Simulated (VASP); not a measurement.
# GaSb3 (Fm-3m) in VASP: equation of state

Aim: energy against volume of GaSb3 in PBEsol, for its equilibrium volume and stiffness.

Program: VASP 6.6.1. These are calculated values, not measurements. Logs are shortened: lines on timing, memory, paths and dates and some standing lists are left out, and cuts for length are marked.

### 1 The structure

The structure is cubic, space group Fm-3m (No. 225). Conventional cell: a = 7.461 Å, b = 7.461 Å, c = 7.461 Å, α = 90.00°, β = 90.00°, γ = 90.00°. Sb (site symmetry m-3m) is surrounded by 8 Sb at 3.23 Å. Sb (site symmetry -43m) has 4 Sb at 3.23 Å and 4 Ga at 3.23 Å as nearest neighbours. Ga (site symmetry m-3m) is surrounded by 8 Sb at 3.23 Å.

The cell comes from a database or a generator and needn't be the stable form of this composition.

### 2 Equation of state, PBEsol, 24.40 Å³/atom (volume scaled by 0.94)

INCAR

```
ALGO = Normal ; EDIFF = 1E-7
ENCUT = 520 ; GGA = PS
ISIF = 2 ; ISMEAR = -1
LASPH = True ; LCHARG = False
LREAL = False ; LWAVE = False
NBANDS = 22 ; NELM = 60
PREC = Accurate ; SIGMA = 0.05
```

KPOINTS

```
k-points
0
Gamma
  6 6 6
```

POSCAR

```
GaSb3
1.0
    0.0000000000      3.6544390392      3.6544390392
    3.6544390392      0.0000000000      3.6544390392
    3.6544390392      3.6544390392      0.0000000000
Sb Ga
3 1
Direct
    0.5000000000      0.5000000000      0.5000000000
    0.7500000000      0.7500000000      0.7500000000
    0.2500000000      0.2500000000      0.2500000000
    0.0000000000      0.0000000000      0.0000000000
```

Potentials or basis: VASP PAW PBE potentials, release 64 (Sb, Ga_d).

Command:

```
$ cat potpaw_PBE.64/Sb/POTCAR potpaw_PBE.64/Ga_d/POTCAR > POTCAR
$ mpirun -np 1 vasp_std > vasp.out
```

OUTCAR:

```text
EDIFF = 1E-7
   ENCUT = 520
   GGA = PS
   ISIF = 2
   ISMEAR = -1
   LASPH = True
   LREAL = False
   NELM = 60
   PREC = Accurate

 Found     16 irreducible k-points:

 Following reciprocal coordinates:
            Coordinates               Weight
  0.000000  0.000000  0.000000      1.000000
  0.166667  0.000000  0.000000      8.000000
  0.333333  0.000000  0.000000      8.000000
  0.500000  0.000000  0.000000      4.000000
  0.166667  0.166667  0.000000      6.000000
  0.333333  0.166667  0.000000     24.000000
   k-points           NKPTS =     16   k-points in BZ     NKDIM =     16   number of bands    NBANDS=     22
   number of dos      NEDOS =    301   number of ions     NIONS =      4
   total plane-waves  NPLWV =  64000
   dimension x,y,z NGX =    40 NGY =   40 NGZ =   40
   dimension x,y,z NGXF=    80 NGYF=   80 NGZF=   80
   ions per type =               3   1
   NGX,Y,Z   is equivalent  to a cutoff of  12.87, 12.87, 12.87 a.u.
   NGXF,Y,Z  is equivalent  to a cutoff of  25.73, 25.73, 25.73 a.u.
 SYSTEM =  unknown system
   PREC   = accura    normal or accurate (medium, high low for compatibility)
   ISTART =      0    job   : 0-new  1-cont  2-samecut
   ICHARG =      2    charge: 1-file 2-atom 10-const
   ISPIN  =      1    spin polarized calculation?
   LNONCOLLINEAR =      F non collinear calculations
   LSORBIT =      F    spin-orbit coupling
   LASPH  =      T    aspherical Exc in radial PAW
   ENCUT  =  520.0 eV  38.22 Ry    6.18 a.u.   9.61  9.61  9.61*2*pi/ulx,y,z
   NELM   =     60;   NELMIN=  2; NELMDL= -5     # of ELM steps
   EDIFF  = 0.1E-06   stopping-criterion for ELM
   LREAL  =      F    real-space projection
   EDIFFG = 0.1E-05   stopping-criterion for IOM
   NSW    =      0    number of steps for IOM
   IBRION =     -1    ionic relax: 0-MD 1-quasi-New 2-CG
   NFREE  =      0    steps in history (QN), initial steepest desc. (CG)
   ISIF   =      2    stress and relaxation
   ISYM   =      2    0-nonsym 1-usesym 2-fastsym
   POTIM  = 0.5000    time-step for ionic-motion
   TEBEG  =    0.0;   TEEND  =   0.0 temperature during run
   PSTRESS=    0.0 pullay stress
   NELECT =      28.0000    total number of electrons
   NUPDOWN=      -1.0000    fix difference up-down
   EMIN   =  10.00;   EMAX   =-10.00  energy-range for DOS
   EFERMI =   0.00;   METHOD = LEGACY
   ISMEAR =    -1;   SIGMA  =   0.05  broadening in eV -4-tet -1-fermi 0-gaus
   EFERMI_NEDOS =   21; number of points for ismear=-14 and -15
   IALGO  =     38    algorithm
   IMIX   =      4    mixing-type and parameters
     AMIX     =   0.40;   BMIX     =  1.00
     AMIX_MAG =   1.60;   BMIX_MAG =  1.00
  volume/ion in A,a.u.               =      24.40       164.68
  Fermi-wavevector in a.u.,A,eV,Ry     =   1.079684  2.040307 15.860559  1.165718
  Thomas-Fermi vector in A             =   2.215656
   LORBIT       =      0    0 simple, 1 ext, 2 COOP (PROOUT), +10 PAW based schemes
   GGA     = PS    functional components
   LHFCALC =     F    Hartree Fock is set to
   AEXX    =    0.0000 exact exchange contribution
   IVDW    =     0    specifies the selected vdW correction
   LEPSILON=     F    determine dielectric tensor
   LRPA    =     F    only Hartree local field effects (RPA)
 non-spin polarized calculation
  energy-cutoff  :      520.00
  volume of cell :       97.61
 maximum number of plane-waves:      2685
 NGX is ok and might be reduce to    40
   NGX = 19   NGY = 19   NGZ = 19

 number of electron      27.9999995 magnetization

 Free energy of the ion-electron system (eV)
  ---------------------------------------------------
  ext. energy  EPLUGINS =         0.00000000
  ---------------------------------------------------
  free energy    TOTEN  =       -16.30299816 eV

  energy without entropy =      -16.26850139  energy(sigma->0) =      -16.28574978

 E-fermi :   8.1985     XC(G=0): -10.5740

 val. band max:        8.1559045536   @ k =   0.5000   0.0000   0.0000
 cond. band min:       8.2144613112   @ k =   0.3333   0.1667   0.0000
 fundamental gap:      0.0585567576
 Fermi energy:         8.1985054616

 k-point     1 :       0.0000    0.0000    0.0000
  band No.  band energies     occupation
      1      -6.7765      2.00000
      2      -6.7765      2.00000
      3      -6.7765      2.00000
      4      -6.7607      2.00000
      5      -6.7607      2.00000
      6      -4.8494      2.00000
      7       0.5126      2.00000
      8       1.5990      2.00000
      9       5.1659      2.00000
     10       5.3167      2.00000
     11       5.3167      2.00000
     12       5.3167      2.00000
     13       5.4944      2.00000
     14       5.4944      2.00000
     15       5.4944      2.00000
     16       7.2512      2.00000
     17       7.2512      2.00000
     18       7.2512      2.00000
     19      11.4328      0.00000
     20      11.4328      0.00000
     21      15.3031      0.00000
     22      15.3031      0.00000

 k-point     2 :       0.1667    0.0000    0.0000
  band No.  band energies     occupation
      1      -6.7782      2.00000
      2      -6.7757      2.00000
      3      -6.7757      2.00000
      4      -6.7610      2.00000
      5      -6.7610      2.00000
      6      -4.6226      2.00000
      7       0.1081      2.00000
      8       1.1098      2.00000
      9       4.1423      2.00000
     10       4.7032      2.00000
     11       4.7032      2.00000
     12       4.8476      2.00000
     13       5.9758      2.00000
     14       5.9758      2.00000
     15       7.3542      2.00000
     16       7.3542      2.00000
     17       7.5923      1.99999
     18       8.9010      0.00000
     19      12.3329      0.00000
     20      12.3329      0.00000
     21      13.5546      0.00000
     22      14.7081      0.00000

 k-point     3 :       0.3333    0.0000    0.0000
  band No.  band energies     occupation
      1      -6.7820      2.00000
      2      -6.7744      2.00000
      3      -6.7744      2.00000
      4      -6.7613      2.00000
      5      -6.7613      2.00000
      6      -3.9593      2.00000
      7      -1.1987      2.00000
      8       0.6376      2.00000
      9       3.1873      2.00000
     10       4.3559      2.00000
     11       4.3559      2.00000
     12       5.5344      2.00000
     13       5.5344      2.00000
     14       5.9686      2.00000
     15       8.6570      0.00021
     16       8.6570      0.00021
     17      10.2082      0.00000
     18      10.4304      0.00000
     19      12.1149      0.00000
     20      12.8568      0.00000
     21      12.8568      0.00000
     22      14.4251      0.00000

 k-point     4 :       0.5000    0.0000    0.0000
  band No.  band energies     occupation
      1      -6.7841      2.00000
      2      -6.7739      2.00000
      3      -6.7739      2.00000
      4      -6.7613      2.00000
      5      -6.7613      2.00000
      6      -3.1987      2.00000
      7      -2.2970      2.00000
      8       0.5266      2.00000
      9       2.8445      2.00000
     10       4.2847      2.00000
     11       4.2847      2.00000
     12       5.2381      2.00000
     13       5.2381      2.00000
     14       7.8107      1.99914
     15       8.1559      1.40198
     16      10.2188      0.00000
     17      10.2188      0.00000
     18      11.0623      0.00000
     19      11.0623      0.00000
     20      12.1626      0.00000
     21      13.7159      0.00000
     22      17.0390      0.00000

 k-point     5 :       0.1667    0.1667    0.0000
  band No.  band energies     occupation
      1      -6.7793      2.00000
      2      -6.7751      2.00000
      3      -6.7751      2.00000
      4      -6.7620      2.00000
      5      -6.7604      2.00000
      6      -4.5467      2.00000
      7       0.1263      2.00000
      8       0.9425      2.00000
      9       3.8238      2.00000
     10       3.8780      2.00000
     11       3.8780      2.00000
     12       6.2446      2.00000
     13       6.3185      2.00000
     14       6.7978      2.00000
     15       6.7978      2.00000
     16       7.9414      1.98838
     17       8.3041      0.21601
     18       8.3041      0.21600
     19      11.6996      0.00000
     20      13.3616      0.00000
     21      13.8965      0.00000
     22      14.1396      0.00000

 k-point     6 :       0.3333    0.1667    0.0000
  band No.  band energies     occupation
      1      -6.7817      2.00000
      2      -6.7745      2.00000
      3      -6.7737      2.00000
      4      -6.7631      2.00000
      5      -6.7604      2.00000
      6      -4.0249      2.00000
      7      -0.6388      2.00000
      8       0.2513      2.00000
      9       2.6436      2.00000
     10       3.4537      2.00000
     11       4.5068      2.00000
     12       5.5916      2.00000
     13       6.8068      2.00000
     14       6.8344      2.00000
     15       8.2145      0.84178
     16       9.1576      0.00000
     17       9.5294      0.00000
     18      10.4809      0.00000
     19      11.5775      0.00000
     20      12.5279      0.00000
     21      12.9206      0.00000
     22      14.0309      0.00000

 [... further k-points ...]

------------------------ aborting loop because EDIFF is reached ----------------------------------------

  FORCE on cell =-STRESS in cart. coord.  units (eV):
  Direction    XX          YY          ZZ          XY          YZ          ZX
  --------------------------------------------------------------------------------------
  -------------------------------------------------------------------------------------
  Total       -0.2377198     -0.2377198     -0.2377198      0.0000000      0.0000000      0.0000000
  in kB       -3.9019685     -3.9019685     -3.9019685      0.0000000      0.0000000      0.0000000
  external PRESSURE =      -3.9019685 kB  Pullay stress =       0.0000000 kB

 VOLUME and BASIS-vectors are now :
 -----------------------------------------------------------------------------
  energy-cutoff  :      520.00
  volume of cell :       97.61
      direct lattice vectors                 reciprocal lattice vectors
     0.000000000  3.654439039  3.654439039    -0.136819904  0.136819904  0.136819904
     3.654439039  0.000000000  3.654439039     0.136819904 -0.136819904  0.136819904
     3.654439039  3.654439039  0.000000000     0.136819904  0.136819904 -0.136819904

 POSITION                                       TOTAL-FORCE (eV/Angst)
 -----------------------------------------------------------------------------------
      3.65444      3.65444      3.65444         0.000000      0.000000      0.000000
      5.48166      5.48166      5.48166        -0.000000     -0.000000     -0.000000
      1.82722      1.82722      1.82722         0.000000      0.000000      0.000000
      0.00000      0.00000      0.00000         0.000000      0.000000      0.000000
 -----------------------------------------------------------------------------------
    total drift:                               -0.000000      0.000000      0.000000

  FREE ENERGIE OF THE ION-ELECTRON SYSTEM (eV)
  ---------------------------------------------------
  free  energy   TOTEN  =       -16.3029981643 eV

  energy  without entropy=      -16.2685013858  energy(sigma->0) =      -16.28574978
```

Run time: 54 s. Hardware: 1 thread of Intel Xeon Platinum 8175M at 2.50GHz (Skylake/Cascade Lake), shared host; peak memory 0.25 GiB.

Results:

* Free energy: -16.3030 eV
* Pressure: -0.4 GPa
* Band gap on the k mesh: none (metal or under the smearing width)

Caveat: the PAW data sets were made with another functional, which shifts forces and pressure a little.

### 3 Equation of state, PBEsol, 24.92 Å³/atom (volume scaled by 0.96)

INCAR is that of step 2.

KPOINTS is that of step 2.

POSCAR

```
GaSb3
1.0
    0.0000000000      3.6801753734      3.6801753734
    3.6801753734      0.0000000000      3.6801753734
    3.6801753734      3.6801753734      0.0000000000
Sb Ga
3 1
Direct
    0.5000000000      0.5000000000      0.5000000000
    0.7500000000      0.7500000000      0.7500000000
    0.2500000000      0.2500000000      0.2500000000
    0.0000000000      0.0000000000      0.0000000000
```

Potentials or basis: VASP PAW PBE potentials, release 64 (Sb, Ga_d).

Command:

```
$ cat potpaw_PBE.64/Sb/POTCAR potpaw_PBE.64/Ga_d/POTCAR > POTCAR
$ mpirun -np 1 vasp_std > vasp.out
```

Run time: 58 s. Hardware: 1 thread of Intel Xeon Platinum 8175M at 2.50GHz (Skylake/Cascade Lake), shared host; peak memory 0.25 GiB.

It converged, with:

* Free energy: -16.2902 eV
* Pressure: -1.6 GPa
* Band gap on the k mesh: none (metal or under the smearing width)

Caveat: the PAW data sets were made with another functional, which shifts forces and pressure a little.

### 4 Equation of state, PBEsol, 25.44 Å³/atom (volume scaled by 0.98)

INCAR is that of step 3.

KPOINTS is that of step 3.

POSCAR

```
GaSb3
1.0
    0.0000000000      3.7055566952      3.7055566952
    3.7055566952      0.0000000000      3.7055566952
    3.7055566952      3.7055566952      0.0000000000
Sb Ga
3 1
Direct
    0.5000000000      0.5000000000      0.5000000000
    0.7500000000      0.7500000000      0.7500000000
    0.2500000000      0.2500000000      0.2500000000
    0.0000000000      0.0000000000      0.0000000000
```

Command:

```
$ cat potpaw_PBE.64/Sb/POTCAR potpaw_PBE.64/Ga_d/POTCAR > POTCAR
$ mpirun -np 1 vasp_std > vasp.out
```

Run time: 48 s. Hardware: 1 thread of Intel Xeon Platinum 8175M at 2.50GHz (Skylake/Cascade Lake), shared host; peak memory 0.24 GiB.

Results (log left out):

```
Free energy            : -16.2634 eV
Pressure               : -2.6 GPa
Band gap on the k mesh : none (metal or under the smearing width)
```

Caveat: the PAW data sets were made with another functional, which shifts forces and pressure a little.

### 5 Equation of state, PBEsol, 26.48 Å³/atom (volume scaled by 1.02)

INCAR is that of step 4.

KPOINTS is that of step 4.

POSCAR

```
GaSb3
1.0
    0.0000000000      3.7553016472      3.7553016472
    3.7553016472      0.0000000000      3.7553016472
    3.7553016472      3.7553016472      0.0000000000
Sb Ga
3 1
Direct
    0.5000000000      0.5000000000      0.5000000000
    0.7500000000      0.7500000000      0.7500000000
    0.2500000000      0.2500000000      0.2500000000
    0.0000000000      0.0000000000      0.0000000000
```

Command:

```
$ cat potpaw_PBE.64/Sb/POTCAR potpaw_PBE.64/Ga_d/POTCAR > POTCAR
$ mpirun -np 1 vasp_std > vasp.out
```

Run time: 52 s. Hardware: 1 thread of Intel Xeon Platinum 8175M at 2.50GHz (Skylake/Cascade Lake), shared host; peak memory 0.25 GiB.

The run converged. Its results:

| Item | Value |
| --- | --- |
| Free energy | -16.1745 eV |
| Pressure | -4.3 GPa |
| Band gap on the k mesh | none (metal or under the smearing width) |

Caveat: the PAW data sets were made with another functional, which shifts forces and pressure a little.

### 6 Equation of state, PBEsol, 27.00 Å³/atom (volume scaled by 1.04)

INCAR is that of step 5.

KPOINTS is that of step 5.

POSCAR

```
GaSb3
1.0
    0.0000000000      3.7796874061      3.7796874061
    3.7796874061      0.0000000000      3.7796874061
    3.7796874061      3.7796874061      0.0000000000
Sb Ga
3 1
Direct
    0.5000000000      0.5000000000      0.5000000000
    0.7500000000      0.7500000000      0.7500000000
    0.2500000000      0.2500000000      0.2500000000
    0.0000000000      0.0000000000      0.0000000000
```

Potentials or basis: VASP PAW PBE potentials, release 64 (Sb, Ga_d).

Command:

```
$ cat potpaw_PBE.64/Sb/POTCAR potpaw_PBE.64/Ga_d/POTCAR > POTCAR
$ mpirun -np 1 vasp_std > vasp.out
```

It took 54 s on 1 thread of Intel Xeon Platinum 8175M at 2.50GHz (Skylake/Cascade Lake), shared host; peak memory 0.25 GiB.

The run converged. Its results:

```
Free energy            : -16.1145 eV
Pressure               : -5.0 GPa
Band gap on the k mesh : none (metal or under the smearing width)
```

Caveat: the PAW data sets were made with another functional, which shifts forces and pressure a little.

### 7 Equation of state, PBEsol, 27.52 Å³/atom (volume scaled by 1.06)

INCAR is that of step 6.

KPOINTS is that of step 6.

POSCAR

```
GaSb3
1.0
    0.0000000000      3.8037624973      3.8037624973
    3.8037624973      0.0000000000      3.8037624973
    3.8037624973      3.8037624973      0.0000000000
Sb Ga
3 1
Direct
    0.5000000000      0.5000000000      0.5000000000
    0.7500000000      0.7500000000      0.7500000000
    0.2500000000      0.2500000000      0.2500000000
    0.0000000000      0.0000000000      0.0000000000
```

Command:

```
$ cat potpaw_PBE.64/Sb/POTCAR potpaw_PBE.64/Ga_d/POTCAR > POTCAR
$ mpirun -np 1 vasp_std > vasp.out
```

Wall time 53 s (1 thread of Intel Xeon Platinum 8175M at 2.50GHz (Skylake/Cascade Lake), shared host); peak memory 0.25 GiB.

The run converged. Its results:

```
Free energy            : -16.0454 eV
Pressure               : -5.7 GPa
Band gap on the k mesh : none (metal or under the smearing width)
```

Caveat: the PAW data sets were made with another functional, which shifts forces and pressure a little.

### 8 Equation of state, PBEsol

Potentials or basis: VASP PAW PBE potentials, release 64 (Sb, Ga_d).

No new run: the results of the series are fitted here.

What came out:

```
Equilibrium volume : 24.22 Å³/atom (rough: see the caveat)
Bulk modulus       : 57 GPa (rough)
```

Energy against volume, from the lowest point:
| volume (Å³/atom) | energy (meV/atom) |
| --- | --- |
| 24.402 | 0.00 |
| 24.922 | 3.19 |
| 25.441 | 9.89 |
| 25.960 | 19.64 |
| 26.479 | 32.13 |
| 26.998 | 47.12 |
| 27.518 | 64.40 |

Caveat: the minimum lies near or beyond the end of the volumes run; the PAW data sets were made with another functional, which shifts forces and pressure a little. Spin-orbit coupling is left out, which matters for the levels of Sb.
